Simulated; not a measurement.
Runs of the program on SnPbSe2. Symmetry: R-3m, No. 166, trigonal system. The conventional cell has a = 4.315 Å, b = 4.315 Å, c = 21.134 Å, α = 90.00°, β = 90.00°, γ = 120.00°. Pb (site symmetry -3m) has 6 Se at 3.08 Å as nearest neighbours. Around Sn (site symmetry -3m) lie 6 Se at 3.02 Å. Se (site symmetry 3m) has 3 Sn at 3.02 Å and 3 Pb at 3.08 Å as nearest neighbours. The cell comes from a database or a generator and needn't be the stable form of this composition.

```tsv
level	gap on the mesh (eV)	pressure (GPa)	relaxed volume (Å³/atom)
r2SCAN	(b)	0.0	28.37
r2SCAN+D3(BJ)+ATM	0.06	0.0	27.96
r2SCAN+D3(BJ)	0.04	0.0	27.86
r2SCAN+D4	(a)	0.0	28.01
r2SCAN+rVV10	0.01	0.0	27.88
```

Alike in all rows: task relaxation of cell and atoms; potentials or basis built-in PAW; no spin polarisation; cell relaxed; k mesh 7 × 7 × 7; cutoff (eV) 500; smearing fermi-dirac 0.05 eV.

Q: Fill in the values left out.

A: (a) 0.07; (b) 0.12.

Caveats: odd divisions of the mesh miss points on the zone boundary, where band edges often lie, so the gap on the mesh can be too wide; the plane-wave basis is chosen anew once the cell has moved, so the energies of steps on either side of that aren't comparable; spin-orbit coupling is left out, which as a rule narrows the gap of such compounds by several tenths of an eV; the PAW data sets come from PBE, with cores solved anew for the run's functional, which leaves a small shift of forces and pressure.

A k mesh can miss the band edges, and the runs leave out spin-orbit coupling on Pb, Se, Sn.

Not every run made on this cell is shown here.

Run times: 5 timed runs behind this (inputs of 4 atoms) took 54 to 81 s of wall time each (median 60 s), on 2 threads of Arm Neoverse V2. For example: r2SCAN cell relaxation, 54 s; r2SCAN+D4 cell relaxation, 60 s; r2SCAN+D3(BJ) cell relaxation, 66 s. The times give a sense of scale, and aren't a controlled comparison. The hosts were shared with other jobs. The program was a development build.
